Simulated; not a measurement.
The system is WS2 (Tungstenite).

```
W S
1.0
     3.18000    0.00000    0.00000
    -1.59000    2.75396    0.00000
     0.00000    0.00000   12.50000
W S
2 4
Direct
  0.66667 0.33333 0.75000
  0.33333 0.66667 0.25000
  0.66667 0.33333 0.37500
  0.33333 0.66667 0.87500
  0.66667 0.33333 0.12500
  0.33333 0.66667 0.62500
```

```yaml
Program: an electronic-structure code
Task: relaxation of cell and atoms
Functional: PBE
Potentials_or_basis: PseudoDojo stringent (PBE files)
Cutoff: 1007 eV
Density_cutoff: 4027 eV
k_mesh: 10 × 10 × 3
Occupations: fermi-dirac, width 0.05 eV
Spin: no spin polarisation
```

At the start: volume 18.24 Å³/atom.

Problem. Where does the relaxation end?

Solution. It ends after 14 steps and the volume is 21.81 Å³/atom (+19.5 %); space group P6_3/mmc (No. 194, to 0.05 Å).

The path:
```
step  energy change (eV)  largest force (eV/Å)  volume (Å³)
   1              0.0000                0.1353       109.47
   2             -0.0490                0.1039       116.62
   3             -0.0684                0.0381       118.98
   4             -0.0736                0.0221       121.54
   5             -0.0758                0.0198       124.07
   6             -0.0760                0.0344       125.98
   7             -0.0761                0.0109       126.02
   8             -0.0761                0.0000       125.96
   9             -0.0815                0.0018       125.96
  10             -0.0820                0.0056       127.69
  11             -0.0820                0.0152       129.82
  12             -0.0820                0.0001       130.12
  13             -0.0819                0.0011       130.84
  14             -0.0828                0.0007       130.84
```

Final structure:
```
W S
1.0
     3.18789    0.00000    0.00000
    -1.59395    2.76080    0.00000
     0.00000    0.00000   14.86622
W S
2 4
Direct
  0.66667 0.33333 0.75000
  0.33333 0.66667 0.25000
  0.66667 0.33333 0.35570
  0.33333 0.66667 0.85570
  0.66667 0.33333 0.14430
  0.33333 0.66667 0.64430
```

Caveat: the volume moved by over 15 %; the plane-wave basis is chosen anew once the cell has moved, so the energies of steps on either side of that aren't comparable; this functional lacks dispersion, which binds the layers, so the pressure and a relaxed spacing across them are unreliable, and here the layers came unbound.

Cost: the PBE cell relaxation behind this (6 atoms in its input) needed 2.8 min on 2 threads of Arm Neoverse V2, with a peak memory of 0.75 GiB. The command was `dft run input.yaml --threads 2 --pin off --max-ram 5632MiB --backend cpu --events-out ev --progress --plain --runs-dir out`. The host was shared, and the program was a development build.
